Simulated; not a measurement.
**AlP: comparing deformations**

Level of theory: DFT PBE, scalar-relativistic, plane waves, PAW. Cutoff 420 eV, Γ-centred 8×8×8 k-points, Gaussian smearing of 0.05 eV. No spin polarisation. Energies are free energies at this smearing, counted from the undisturbed cell; pressure is positive in compression.

The undisturbed cell (relaxed at this level):

```
CELL_PARAMETERS angstrom
0.00000 2.75340 2.75340
2.75340 0.00000 2.75340
2.75340 2.75340 0.00000
ATOMIC_POSITIONS crystal
Al 0.00000 0.00000 0.00000
P 0.75000 0.75000 0.75000
```

The cell is strained by ε times a Voigt pattern (xx, yy, zz, yz, xz, xy; engineering shear) with fractional coordinates fixed. τ = (1/V0) dE/dε comes from the stress tensor. Of each scan, only the three points used here are listed.

```csv
pattern,ε,τ (GPa)
"(1, 0, 0, 0, 0, 0)",-0.0100,-1.31
"(1, 0, 0, 0, 0, 0)",0.0000,-0.04
"(1, 0, 0, 0, 0, 0)",0.0100,1.21
"(0, 0, 0, 0, 0, 1)",-0.0250,-2.10
"(0, 0, 0, 0, 0, 1)",0.0000,0.00
"(0, 0, 0, 0, 0, 1)",0.0125,1.05
```

Which constants do the scans give, and which deformation costs least for the same size of strain tensor?

The slope dτ/dε at zero (parabola through three points) is pᵀCp: (1, 0, 0, 0, 0, 0) gives C11 = 126 GPa; (0, 0, 0, 0, 0, 1) gives C44 = 84 GPa. The size of the strain tensor, ε:ε, is ε² times 1.0, 0.5. Per unit of it the stiffnesses are 126, 168 GPa, so (1, 0, 0, 0, 0, 0) is the softest of these: at ε:ε = (1 %)² the quadratic term costs 0.82 meV/atom against 1.09 for the stiffest. These are clamped-ion values.

Forces appear on the atoms along this scan, and letting them relax would lower the energy and soften the response.

Cost: 18 runs of about 0.7 core-minutes in all, on Arm Neoverse V2 (shared hosts).